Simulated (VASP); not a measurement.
# Ag2F under changes of volume

One of the cells (14.847 Å³/atom); the others are scaled copies at fixed shape and fractional positions:

```xyz
3
Lattice="2.9971 0.0000 0.0000 -1.4985 2.5955 0.0000 0.0000 0.0000 5.7257" Properties=species:S:1:pos:R:3 pbc="T T T"
Ag    0.0000    1.7304    3.9799
Ag    1.4985    0.8652    1.7458
F     0.0000    0.0000    0.0000
```

```yaml
Program: VASP 6.6.1
Functional: PBE
Potentials_or_basis: VASP PAW PBE potentials, release 64 (Ag, F)
Cutoff: 520 eV
k_mesh: 10 × 10 × 5
Occupations: fermi-dirac, width 0.05 eV
Spin: no spin polarisation
```

```tsv
volume (Å³/atom)	energy over the lowest point (meV/atom)	pressure (GPa)	largest force (eV/Å)
13.682	70.48	14.2	0.281
13.973	47.14	11.1	0.275
14.264	29.20	8.3	0.267
14.847	7.10	3.7	0.249
15.138	?	?	?
15.429	0.00	0.0	0.225
```

Problem. What does the run at 15.138 Å³/atom give?

Solution. Energy over the lowest point 1.89 meV/atom; pressure 1.7 GPa; largest force 0.237 eV/Å.

Worked out: A Birch-Murnaghan fit of order 3 (a polynomial in V^(-2/3)) to the other rows has its minimum at 15.47 Å³/atom, just outside them, with B0 = V·E''(V) = 83 GPa and B' = 5.7 at fixed shape and positions, which overstates the stiffness. It gives 1.91 meV/atom at 15.138 Å³/atom, against the run's 1.89, and -dE/dV = 1.9 GPa, against 1.7.

Energies are extrapolated to zero smearing.

Caveats: an odd number of electrons without spin polarisation forces a metal; a magnetic or distorted state may lie lower.

Timing: 6 timed runs behind this (PBE equation of state; inputs of 3 atoms) took 23 to 30 s of wall time each (median 26 s), on one MPI rank of Intel Xeon 6975P-C (Granite Rapids). Launch command: `mpirun -np 1 vasp_std > vasp.out`. The hosts were shared with other jobs, which can slow a run.
